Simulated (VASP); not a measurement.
Wanted: the native input for a VASP 6.6.1 run.

- Task: relaxation of cell and atoms
- Functional: PBE
- Potentials or basis: VASP PAW PBE potentials, release 64 (Li_sv, Al)
- Cutoff: 600 eV
- k mesh: 12 × 12 × 12
- Occupations: gaussian, width 0.1 eV
- Spin: no spin polarisation
- Dipole correction: no
- Further INCAR settings: ALGO = Fast; EDIFF = 1e-06; IBRION = 2; EDIFFG = -0.01; NSW = 100; ISIF = 3

The structure of LiAl3 lies in POSCAR:

```
LiAl3
1.0
    3.9958369700      0.0000000000      0.0000000000
    0.0000000000      3.9958369700      0.0000000000
    0.0000000000      0.0000000000      3.9958369700
Li Al
1 3
Direct
    0.0000000000      0.0000000000      0.0000000000
    0.5000000000      0.5000000000      0.0000000000
    0.5000000000      0.0000000000      0.5000000000
    0.0000000000      0.5000000000      0.5000000000
```

The cell comes from a database or a generator and needn't be the stable form of this composition.

These files were run (other wordings do the same):

INCAR

```
PREC     = Accurate       # precision mode
ENCUT    = 600            # plane-wave cutoff, eV
EDIFF    = 1E-6           # SCF threshold, eV
ISMEAR   = 0              # smearing method
SIGMA    = 0.1            # smearing width, eV
LREAL    = F              # projectors in reciprocal space
LASPH    = T              # aspherical terms in the spheres
NELM     = 100            # most SCF steps
ALGO     = Fast           # electronic algorithm
ISIF     = 3              # what is computed and relaxed
LWAVE    = F              # write WAVECAR
LCHARG   = F              # write CHGCAR
GGA      = PE             # functional
IBRION   = 2              # ionic algorithm
NSW      = 100            # ionic steps
EDIFFG   = -0.01          # ionic threshold
```

KPOINTS

```
Automatic mesh
0
Gamma
  12 12 12
```

Potentials or basis: VASP PAW PBE potentials, release 64 (Li_sv, Al).

Command:

```bash
$ cat potpaw_PBE.64/Li_sv/POTCAR potpaw_PBE.64/Al/POTCAR > POTCAR
$ mpirun -np 1 vasp_std > vasp.out
```

Results of the run:

* Relaxed volume: 16.28 Å³/atom
* Relaxed cell: a = 4.023 Å, b = 4.023 Å, c = 4.023 Å, α = 90.00°, β = 90.00°, γ = 90.00°
* Space group after relaxing (to 0.05 Å): Pm-3m (No. 221)
* Energy gained by relaxing: 1.5 meV/atom
* Ionic steps: 2
* Pressure after relaxing: 0.0 GPa
* Band gap on the k mesh: none (metal or under the smearing width)

Caveat: the cutoff is under 1.25 times the usual one of these potentials, so pressure, stress and relaxed cells hold a basis-set (Pulay) error.

Wall time 36 s on 1 thread of Intel(R) Xeon(R) Platinum 8488C (Sapphire Rapids), with other jobs on the host, peak memory 0.21 GiB.
